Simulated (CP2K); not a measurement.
Runs of CP2K 2026.2 on BeSe. The structure is cubic, space group F-43m (No. 216). The conventional cell has a = 5.070 Å, b = 5.070 Å, c = 5.070 Å, α = 90.00°, β = 90.00°, γ = 90.00°. Around Se (site symmetry -43m) lie 4 Be at 2.20 Å. Be (site symmetry -43m) is surrounded by 4 Se at 2.20 Å. 

| level | potentials or basis | smearing | EPS_DEFAULT | NGRIDS | points a segment of the path (NPOINTS) | bands added on the path | CUTOFF of the grids | gap on the mesh (eV) | pressure (GPa) |
| --- | --- | --- | --- | --- | --- | --- | --- | --- | --- |
| PBE | POTENTIAL_UZH Se GTH-PBE-q6, Be GTH-PBE-q4; TZVP-MOLOPT-PBE-GTH basis | fermi-dirac 0.05 eV | 1.0E-9 | 5 | 8 | 4 | 850 Ry | (a) | 7.2 |
| TB-mBJ | POTENTIAL_UZH Se GTH-PBE-q6, Be GTH-PBE-q4; TZVP-MOLOPT-PBE-GTH basis | fermi-dirac 0.05 eV | 1.0E-9 | 4 | 6 | 6 | 1250 Ry | 3.82 | - |
| LDA | GTH_POTENTIALS Se GTH-PADE-q6, Be GTH-PADE-q4; TZVP-MOLOPT-PBE-GTH basis | fermi-dirac 0.0259 eV | 1.0E-9 | 4 | 10 | 4 | 850 Ry | (c) | 2.3 |
| r2SCAN | POTENTIAL_UZH Se GTH-SCAN-q6, Be GTH-SCAN-q4; TZVP-MOLOPT-SCAN-GTH basis | fermi-dirac 0.0259 eV | 1.0E-10 | 5 | 6 | 2 | 1250 Ry | 4.04 | (b) |
| PBEsol | POTENTIAL_UZH Se GTH-PBE-q6, Be GTH-PBE-q4; TZVP-MOLOPT-PBE-GTH basis | fermi-dirac 0.01 eV | 1.0E-9 | 4 | 6 | 2 | 850 Ry | 3.33 | 5.6 |

Alike in all rows: task band structure; no spin polarisation; cell as given; k mesh 9 × 9 × 9.

**Question.** Fill in the values left out.

**Answer.** (a) 3.47; (b) 5.9; (c) 3.35.

Caveats: the basis of atomic orbitals isn't converged, which shifts pressures, moduli and gaps; the potentials were made for another functional, which shifts forces and pressure (some runs); this is a model potential without an energy functional, so only levels have meaning (some runs).

A k mesh can miss the band edges, and the runs leave out spin-orbit coupling on Se.

Wall-clock times with 2 atoms in the input: PBE band structure, 14 s; LDA band structure, 16 s; PBEsol band structure, 16 s; r2SCAN band structure, 30 s; TB-mBJ band structure, 54 s. They ran on one thread of Intel Xeon 6975P-C (Granite Rapids). Launch command: `OMP_NUM_THREADS=1 cp2k.psmp -i bese_bands.inp -o bese_bands.out`. This isn't a like-for-like benchmark. The hosts were shared with other jobs, which can slow a run.
